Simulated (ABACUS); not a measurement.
## WO3 under changes of volume

One of the cells (13.785 Å³/atom); the others are scaled copies at fixed shape and fractional positions:

```
W O
1.0
     3.80620    0.00000    0.00000
     0.00000    3.80620    0.00000
     0.00000    0.00000    3.80620
W O
1 3
Direct
  0.00000 0.00000 0.00000
  0.50000 0.00000 0.00000
  0.00000 0.50000 0.00000
  0.00000 0.00000 0.50000
```

The cell comes from a database or a generator and needn't be the stable form of this composition.

* Program: ABACUS 3.10.1
* Functional: PBEsol
* Potentials or basis: PseudoDojo NC SR 0.5 PBE stringent
* Cutoff: 1252 eV
* Density cutoff: 5007 eV
* Basis: plane waves
* k mesh: 6 × 6 × 6
* Occupations: fermi-dirac, width 0.05 eV
* Spin: no spin polarisation

```csv
volume (Å³/atom),energy over the lowest point (meV/atom),pressure (GPa),gap on the mesh (eV)
12.958,35.54,15.9,0.66
13.234,13.71,9.6,0.63
13.510,2.23,3.9,0.61
13.785,0.00,-1.2,0.58
14.061,6.07,-5.8,0.55
14.337,19.56,-9.8,0.53
14.612,?,?,?
```

**Question.** What does the run at 14.612 Å³/atom give?

**Answer.** Energy over the lowest point 39.69 meV/atom; pressure -13.5 GPa; gap on the mesh 0.50 eV.

Worked out: A Birch-Murnaghan fit of order 3 (a polynomial in V^(-2/3)) to the other rows has its minimum at 13.72 Å³/atom with B0 = V·E''(V) = 246 GPa and B' = 4.5. It gives 39.64 meV/atom at 14.612 Å³/atom, against the run's 39.69, and -dE/dV = -13.5 GPa, against -13.5. A straight line through the other rows of the gap, of slope -1.3 eV per unit of ln V, extrapolates to 0.50 eV, against the run's 0.50.

Energies are extrapolated to zero smearing.

Caveats: the potentials were made for another functional, which shifts forces and pressure; spin-orbit coupling is left out, which moves the levels of the heavy elements.

A mesh can miss the band edges.

Timing: 7 timed runs behind this (PBEsol equation of state; inputs of 4 atoms) took 10 to 19 s of wall time each (median 15 s), on 4 MPI ranks of Intel Xeon 6975P-C (Granite Rapids). The hosts were shared with other jobs.
